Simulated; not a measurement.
**ZrC under changes of volume**

One of the cells (13.228 Å³/atom); the others are scaled copies at fixed shape and fractional positions:

```
Zr C
1.0
     0.00000    2.36500    2.36500
     2.36500    0.00000    2.36500
     2.36500    2.36500    0.00000
Zr C
1 1
Direct
  0.50000 0.50000 0.50000
  0.00000 0.00000 0.00000
```

| Quantity | Value |
| --- | --- |
| Program | unnamed code |
| Functional | r2SCAN |
| Potentials or basis | all-electron LAPW, scalar-relativistic |
| Cutoff | 254 eV (chosen from the basis error) |
| Basis error allowed | 0.001 eV/atom |
| k mesh | 10 × 10 × 10 |
| Occupations | fermi-dirac, width 0.05 eV |
| Spin | no spin polarisation |

```tsv
volume (Å³/atom)	energy over the lowest point (meV/atom)	pressure (GPa)
12.434	23.83	12.8
12.699	7.50	7.1
12.963	0.00	2.0
13.228	0.48	-2.6
13.493	8.19	-6.7
13.757	?	?
14.022	42.64	-13.9
```

Problem. What does the run at 13.757 Å³/atom give?

Solution. Energy over the lowest point 22.46 meV/atom; pressure -10.5 GPa.

Worked out: A Birch-Murnaghan fit of order 3 (a polynomial in V^(-2/3)) to the other rows has its minimum at 13.08 Å³/atom with B0 = V·E''(V) = 229 GPa and B' = 3.9. It gives 22.42 meV/atom at 13.757 Å³/atom, against the run's 22.46, and -dE/dV = -10.5 GPa, against -10.5.

Energies are extrapolated to zero smearing.

Time and hardware: 7 timed runs behind this (r2SCAN single point; inputs of 2 atoms) needed 13 to 19 s of wall time each (median 15 s), on one thread of AMD EPYC 7R43 (Zen 3). Launch command: `dft run input.yaml --threads 1 --pin off --max-ram 3072MiB --backend cpu --events-out ev --progress --plain --runs-dir out`. The hosts were shared with other jobs. The program was a development build.
